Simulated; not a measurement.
# CsAuC2: energies, forces and stress near the listed structure

Aim: see how energy, forces, stress and gap of CsAuC2 answer to random distortions, further strains and shifts, other functionals. Nothing is relaxed unless a step says so.

Method: DFT PBEsol, scalar-relativistic, plane waves, PAW.

## Step 1: Starting point

It takes space group P4/mmm (No. 123, tetragonal). Conventional cell: a = 4.889 Å, b = 4.889 Å, c = 5.244 Å, α = 90.00°, β = 90.00°, γ = 90.00°. Cs (site symmetry 4/mmm) is surrounded by 8 C at 3.51 Å. Around C (site symmetry 4mm) lie 1 C at 1.25 Å. Around Au (site symmetry 4/mmm) lie 2 C at 2.00 Å.

Coordinates:

```cif
data_structure
_symmetry_space_group_name_H-M 'P 1'
_symmetry_Int_Tables_number 1
_cell_length_a 4.8892
_cell_length_b 4.8892
_cell_length_c 5.2437
_cell_angle_alpha 90.000
_cell_angle_beta 90.000
_cell_angle_gamma 90.000
_cell_volume 125.35
loop_
_atom_site_label
_atom_site_type_symbol
_atom_site_fract_x
_atom_site_fract_y
_atom_site_fract_z
_atom_site_occupancy
Cs1 Cs 0.50000 0.50000 0.50000 1
C1 C 0.00000 0.00000 0.61890 1
C2 C 0.00000 0.00000 0.38110 1
Au1 Au 0.00000 0.00000 0.00000 1
```

The structure comes from the Materials Project (structure only).

## Step 2: Functional and cell changed: LDA

The change: strain xx, yy, zz, yz, xz, xy = -2.0, -2.0, +7.0, +0.0, +0.0, +0.0 %; atoms moved by 0.06 Å root mean square, at most 0.08 Å.

Contents of input.yaml:

```yaml
crystal:
  lattice:
    - [4.7922433594, 0.0, 0.0]
    - [0.0, 4.7922433594, 0.0]
    - [0.0, 0.0, 5.6115862202]
  atoms:
    - { symbol: Cs, position: [0.5, 0.5, 0.5] }
    - { symbol: C, position: [0.0, 0.0, 0.6350828929] }
    - { symbol: C, position: [0.0, 0.0, 0.3649171071] }
    - { symbol: Au, position: [0.0, 0.0, 0.0] }
basis:
  ecutwfc: 420
kpoints:
  mp_grid: { grid: [6, 6, 6] }
hamiltonian:
  xc: lda
scf:
  occupations: { method: gaussian, width: 0.02 }
output:
  forces: true
  stress: true
  eigenvalues: true
```

The run is started by

```bash
> dft run input.yaml --threads 1 --pin off --max-ram 1331MiB --backend cpu --events-out ev --progress --plain --runs-dir out
```

Output (excerpt; [...] marks lines left out):

```text
Warning: RAYON_NUM_THREADS=1 ignored (pool sized by the plan → 1); use --threads N
[...]
Pseudopotentials: kind: paw
Pseudopotential: Cs, paw, valence charge 9, recommended cutoff 420 eV (normal), Cs.paw
Pseudopotential: C, paw, valence charge 4, recommended cutoff 420 eV (normal), C.paw
Pseudopotential: Au, paw, valence charge 19, recommended cutoff 420 eV (normal), Au.paw
Functional definition: SPW92
[...]
Crystal: 4 atoms, lattice volume = 128.873 Å³
Basis set: ecut = 420 eV, 2527 PW (Γ)
Bands: 22, of which v1, the nominal top of the filled ones, is band 18 counted from 1 (17 counted from 0)
Symmetry: 16 space group operations
Space group: P4/mmm (ITA 123), of the structure as read, at distance tolerance 5.1e-5 Å
k-points: 40 of 216
[...]
SCF iter   1: F=—  HF=-18852.403207 eV  |F-HF|=—  |Δ(HF+E_count)|=         —  Δρ=4.67e-3  dr2=2.41e-2  ethr=1.77e-3  ⟨swp⟩=6.7  Hψ=4350  notcnv=0
[...]
SCF iter   7: F=-18852.395887 eV  HF=-18852.395887 eV  |F-HF|=2.68e-8  |Δ(HF+E_count)|=   1.95e-7  Δρ=5.54e-6  dr2=7.37e-8  ethr=2.78e-10  ⟨swp⟩=4.1  Hψ=3938  notcnv=0
[...]
SCF converged after 7 iterations
Free energy (F): -18852.395887 eV
[...]
E sigma→0 (E₀):  -18852.395887 eV
Fermi energy:    3.817357 eV
[...]
--- Forces (eV/Å), atoms counted from 1 ---
  atom   1  Cs     0.00000000     0.00000000     0.00000000
  atom   2  C      0.00000000     0.00000000    -8.64132804
  atom   3  C      0.00000000     0.00000000     8.64132804
  atom   4  Au    -0.00000000     0.00000000     0.00000000
[...]
--- Stress (GPa, compression-positive) ---
       -1.032402       0.000000       0.000000
        0.000000      -1.032402       0.000000
        0.000000       0.000000     -30.979494
  P = ⅓ Tr σ = -11.0148 GPa (-110.148 kbar)
--- Band table (eV; the first three rows and the last of 40) ---
  k-point 0: bands = ["-101.6639", "-53.3232", "-52.7776", "-52.7776", "-17.4042", "-8.3474", "-4.3320", "-4.0840", "-4.0840", "-2.8992", "-2.2704", "-0.2943", "-0.2943", "0.4735", "0.5935", "0.7499", "2.1298", "2.1298", "7.4285", "7.4285", "7.5405", "7.6742"]
[...]
```

Run time: 13 s. Hardware: 1 thread of an x86-64 CPU, shared host; peak memory 0.44 GiB.

## Step 3: A random distortion, cell strained

Against the listed cell: strain xx, yy, zz, yz, xz, xy = +0.8, +1.1, +1.6, +0.2, +0.0, -0.5 %; atoms moved by 0.06 Å root mean square, at most 0.07 Å.

Contents of input.yaml:

```yaml
crystal:
  lattice:
    - [4.929533387, -0.02444623, 0.0015645587]
    - [-0.02444623, 4.9432721683, 0.0088006428]
    - [0.0016779805, 0.0094386402, 5.3267490338]
  atoms:
    - { symbol: Cs, position: [0.4995745765, 0.5062586337, 0.4924156448] }
    - { symbol: C, position: [-0.0097192901, -0.007037895, 0.6221182007] }
    - { symbol: C, position: [0.0100240405, -0.0103103832, 0.3835857989] }
    - { symbol: Au, position: [0.000120673, 0.0110896445, 0.0018822627] }
basis:
  ecutwfc: 420
kpoints:
  mp_grid: { grid: [6, 6, 6] }
hamiltonian:
  xc: pbesol
scf:
  occupations: { method: gaussian, width: 0.02 }
output:
  forces: true
  stress: true
  eigenvalues: true
  populations: true
```

The run is started by

```bash
> dft run input.yaml --threads 1 --pin off --max-ram 1331MiB --backend cpu --events-out ev --progress --plain --runs-dir out
```

Output (excerpt; [...] marks lines left out):

```text
Warning: RAYON_NUM_THREADS=1 ignored (pool sized by the plan → 1); use --threads N
[...]
[... 4 set-up lines as earlier in the session ...]
Functional definition: PBEsol
[...]
Crystal: 4 atoms, lattice volume = 129.799 Å³
Basis set: ecut = 420 eV, 2551 PW (Γ), exchange–correlation on 72×72×72 points (8 copies of the dense FFT grid, shifted against one another)
Bands: 22, of which v1, the nominal top of the filled ones, is band 18 counted from 1 (17 counted from 0)
Symmetry: 1 space group operations
Space group: P1 (ITA 1), of the structure as read, at distance tolerance 5.1e-5 Å
k-points: 112 of 216 (time reversal used)
[...]
SCF converged after 8 iterations
Free energy (F): -19085.069125 eV
[...]
E sigma→0 (E₀):  -19085.069125 eV
Fermi energy:    4.129376 eV
[...]
--- Forces (eV/Å), atoms counted from 1 ---
  atom   1  Cs    -0.00165748    -0.05743832     0.00500579
  atom   2  C      0.37787009     0.28751517    -1.02810630
  atom   3  C     -0.37903999     0.41934770     0.93190921
  atom   4  Au     0.00283163    -0.64942190     0.09120055
[...]
--- Stress (GPa, compression-positive) ---
       -1.142462       0.062699       0.134026
        0.062699      -1.214500      -0.022963
        0.134026      -0.022963      -9.165445
  P = ⅓ Tr σ = -3.8408 GPa (-38.408 kbar)
--- Band table (eV; the first three rows and the last of 112) ---
[... band rows left out ...]
[...]
--- Löwdin populations: 4 sites ---
  site symbol       q [e]
     0     Cs      8.2232
     1      C      4.5142
     2      C      4.5225
     3     Au     18.6210
  spilling = 0.003307 (of n_electrons = 36.000000)
```

It took 71 s on 1 thread of an x86-64 CPU, shared host; peak memory 0.55 GiB.

Site by site:

| atom | Löwdin electrons |
| --- | --- |
| Cs1 | 8.22 |
| C2 | 4.51 |
| C3 | 4.52 |
| Au4 | 18.62 |

Sizes of the forces (eV/Å): Cs1 0.06, C2 1.13, C3 1.09, Au4 0.66.

## Step 4: A distortion that keeps the symmetry

The change: strain xx, yy, zz, yz, xz, xy = -6.1, -6.1, +2.9, +0.0, +0.0, +0.0 %; atoms moved by 0.06 Å root mean square, at most 0.08 Å.

Contents of input.yaml:

```yaml
crystal:
  lattice:
    - [4.5909531015, 0.0, 0.0]
    - [0.0, 4.5909531015, 0.0]
    - [0.0, 0.0, 5.3957035441]
  atoms:
    - { symbol: Cs, position: [0.5, 0.5, 0.5] }
    - { symbol: C, position: [0.0, 0.0, 0.6350828929] }
    - { symbol: C, position: [0.0, 0.0, 0.3649171071] }
    - { symbol: Au, position: [0.0, 0.0, 0.0] }
basis:
  ecutwfc: 420
kpoints:
  mp_grid: { grid: [6, 6, 6] }
hamiltonian:
  xc: pbesol
scf:
  occupations: { method: gaussian, width: 0.02 }
output:
  forces: true
  stress: true
  eigenvalues: true
```

The run is started by

```bash
> dft run input.yaml --threads 1 --pin off --max-ram 1331MiB --backend cpu --events-out ev --progress --plain --runs-dir out
```

Output (excerpt; [...] marks lines left out):

```text
Warning: RAYON_NUM_THREADS=1 ignored (pool sized by the plan → 1); use --threads N
[...]
[... 5 set-up lines as earlier in the session ...]
[...]
Crystal: 4 atoms, lattice volume = 113.724 Å³
Basis set: ecut = 420 eV, 2211 PW (Γ), exchange–correlation on 64×64×80 points (8 copies of the dense FFT grid, shifted against one another)
Bands: 22, of which v1, the nominal top of the filled ones, is band 18 counted from 1 (17 counted from 0)
[... 1 set-up line as earlier in the session ...]
Space group: P4/mmm (ITA 123), of the structure as read, at distance tolerance 4.8e-5 Å
k-points: 40 of 216
[...]
SCF iter   1: F=—  HF=-19084.020931 eV  |F-HF|=—  |Δ(HF+E_count)|=         —  Δρ=3.96e-3  dr2=1.54e-2  ethr=1.77e-3  ⟨swp⟩=6.5  Hψ=4314  notcnv=0
[...]
SCF iter   7: F=-19084.017368 eV  HF=-19084.017368 eV  |F-HF|=9.62e-8  |Δ(HF+E_count)|=   7.59e-7  Δρ=4.35e-6  dr2=4.39e-8  ethr=2.78e-10  ⟨swp⟩=7.4  Hψ=4315  notcnv=0
[...]
SCF converged after 7 iterations
Free energy (F): -19084.017368 eV
[...]
E sigma→0 (E₀):  -19084.017368 eV
Fermi energy:    5.082294 eV
[...]
--- Forces (eV/Å), atoms counted from 1 ---
  atom   1  Cs     0.00000000     0.00000000     0.00000000
  atom   2  C      0.00000000     0.00000000    -8.83948564
  atom   3  C      0.00000000     0.00000000     8.83948564
  atom   4  Au    -0.00000000    -0.00000000     0.00000000
[...]
--- Stress (GPa, compression-positive) ---
        1.507328       0.000000       0.000000
        0.000000       1.507328       0.000000
        0.000000       0.000000     -22.125552
  P = ⅓ Tr σ = -6.3703 GPa (-63.703 kbar)
--- Band table (eV; the first three rows and the last of 40) ---
[... band rows left out ...]
[...]
```

Wall time 13 s (1 thread of an x86-64 CPU, shared host); peak memory 0.43 GiB.

## Step 5: Functional and cell changed: r2SCAN

The change: strain xx, yy, zz, yz, xz, xy = +0.0, +0.0, +6.0, +0.0, +0.0, +0.0 %; atoms moved by 0.10 Å root mean square, at most 0.14 Å.

Contents of input.yaml:

```yaml
crystal:
  lattice:
    - [4.8878281187, 0.0, 0.0]
    - [0.0, 4.8878281187, 0.0]
    - [0.0, 0.0, 5.5567896702]
  atoms:
    - { symbol: Cs, position: [0.5, 0.5, 0.5] }
    - { symbol: C, position: [0.0, 0.0, 0.6458708215] }
    - { symbol: C, position: [0.0, 0.0, 0.3541291785] }
    - { symbol: Au, position: [0.0, 0.0, 0.0] }
basis:
  ecutwfc: 500
kpoints:
  mp_grid: { grid: [6, 6, 6] }
hamiltonian:
  xc: r2scan
scf:
  occupations: { method: gaussian, width: 0.02 }
output:
  forces: true
  stress: true
  eigenvalues: true
  populations: true
```

The run is started by

```bash
> dft run input.yaml --threads 1 --pin off --max-ram 1331MiB --backend cpu --events-out ev --progress --plain --runs-dir out
```

Output (excerpt; [...] marks lines left out):

```text
Warning: RAYON_NUM_THREADS=1 ignored (pool sized by the plan → 1); use --threads N
[...]
[... 1 set-up line as earlier in the session ...]
Pseudopotential: Cs, paw, valence charge 9, recommended cutoff 500 eV (meta_gga), Cs.paw
Pseudopotential: C, paw, valence charge 4, recommended cutoff 500 eV (meta_gga), C.paw
Pseudopotential: Au, paw, valence charge 19, recommended cutoff 500 eV (meta_gga), Au.paw
Functional definition: r2SCAN
[...]
Crystal: 4 atoms, lattice volume = 132.757 Å³
Basis set: ecut = 500 eV, 3357 PW (Γ), exchange–correlation on 144×144×180 points (64 copies of the dense FFT grid, shifted against one another)
Bands: 22, of which v1, the nominal top of the filled ones, is band 18 counted from 1 (17 counted from 0)
[... 2 set-up lines as earlier in the session ...]
k-points: 40 of 216
[...]
SCF converged after 8 iterations
Free energy (F): -19349.221819 eV
[...]
E sigma→0 (E₀):  -19349.221819 eV
Fermi energy:    3.942281 eV
[...]
--- Forces (eV/Å), atoms counted from 1 ---
  atom   1  Cs     0.00000000     0.00000000     0.00000000
  atom   2  C      0.00000000     0.00000000   -10.34012052
  atom   3  C      0.00000000     0.00000000    10.34012052
  atom   4  Au    -0.00000000     0.00000000     0.00000000
[...]
--- Stress (GPa, compression-positive) ---
       -0.296265       0.000000       0.000000
        0.000000      -0.296265       0.000000
        0.000000       0.000000     -24.628573
  P = ⅓ Tr σ = -8.4070 GPa (-84.070 kbar)
--- Band table (eV; the first three rows and the last of 40) ---
[... band rows left out ...]
[...]
--- Löwdin populations: 4 sites ---
  site symbol       q [e]
     0     Cs      8.2285
     1      C      4.5831
     2      C      4.5831
     3     Au     18.4807
  spilling = 0.003460 (of n_electrons = 36.000000)
```

Run time: 39 s. Hardware: 1 thread of an x86-64 CPU, shared host; peak memory 0.71 GiB.

Site by site:

| atom | Löwdin electrons |
| --- | --- |
| Cs1 | 8.23 |
| C2 | 4.58 |
| C3 | 4.58 |
| Au4 | 18.48 |

## Step 6: All points side by side

| step | case | energy (meV/atom) | pressure (GPa) | largest force (eV/Å) | gap on the mesh (eV) |
| --- | --- | --- | --- | --- | --- |
| 2 | functional and cell changed: LDA | n/a | -11.0 | 8.64 | 1.06 |
| 3 | a random distortion, cell strained | +0.0 | -3.8 | 1.13 | 2.03 |
| 4 | a distortion that keeps the symmetry | +262.9 | -6.4 | 8.84 | 0.79 |
| 5 | functional and cell changed: r2SCAN | n/a | -8.4 | 10.34 | 0.61 |

Energies are counted from step 3, with the smearing taken to zero. Other atoms or functionals have another zero of energy (n/a). 

In words: Among the distorted cells of the listed formula and level the largest force, 8.84 eV/Å, comes in step 4, shared by 2 atoms. Among the distorted cells of the listed formula and level the gap runs from 0.79 eV to 2.03 eV. Spin-orbit coupling is left out, which matters for the bands of Au.

The gaps are Kohn-Sham values of a semilocal functional, not quasiparticle or optical gaps. Such gaps usually fall short of the measured ones.
